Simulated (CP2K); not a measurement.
Crystal: Sn2Ir.

```
CELL_PARAMETERS angstrom
4.48164 0.00000 0.00000
2.24082 3.88122 0.00000
2.24082 1.29374 3.65925
ATOMIC_POSITIONS crystal
Ir 0.00000 0.00000 0.00000
Sn 0.75000 0.75000 0.75000
Sn 0.25000 0.25000 0.25000
```

```yaml
Program: CP2K 2026.2
Task: single point
Functional: PBEsol
Potentials_or_basis: POTENTIAL_UZH Ir GTH-PBE-q17, Sn GTH-PBE-q4; TZVP-MOLOPT-PBE-GTH basis
Density_cutoff: 6123 eV
k_mesh: 7 × 7 × 7
Occupations: fermi-dirac, width 0.05 eV
Spin: no spin polarisation
```

On this cell: pressure 5.9 GPa; largest force zero by symmetry; band gap on the k mesh none (metal or under the smearing width).

The same run follows on a disturbed copy (atoms moved at random, drawn with an rms of 0.05 Å):

```
Ir Sn
1.0
     4.48164    0.00000    0.00000
     2.24082    3.88122    0.00000
     2.24082    1.29374    3.65925
Ir Sn
1 2
Direct
  0.98567 0.01274 0.99549
  0.75928 0.74769 0.73620
  0.24717 0.25754 0.24594
```

**Question.** What does the disturbed cell give?

**Answer.** The energy (extrapolated to zero smearing) moves by +10.8 meV/atom; pressure 6.1 GPa; largest force 0.624 eV/Å; band gap on the k mesh none (metal or under the smearing width).

Forces in eV/Å, atoms in the order of the input:
```
Ir   0.385 -0.436 -0.138
Sn  -0.211  0.522  0.268
Sn  -0.174 -0.087 -0.130
```

Stress tensor (GPa, compression positive):
```
 4.90 -0.01 -0.03
-0.01  6.64 -0.50
-0.03 -0.50  6.83
```

Caveats: the potentials were made for another functional, which shifts forces and pressure; the basis of atomic orbitals isn't converged, which shifts pressures, moduli and gaps.

Of two timed runs behind this (PBEsol single point; inputs of 3 atoms), the shorter took 50 s of wall time and the longer 70 s, on one thread of Intel Xeon 6975P-C (Granite Rapids). Launch command: `OMP_NUM_THREADS=1 cp2k.psmp -i sn2ir_scf.inp -o sn2ir_scf.out`. The hosts were shared, so the times are rough.
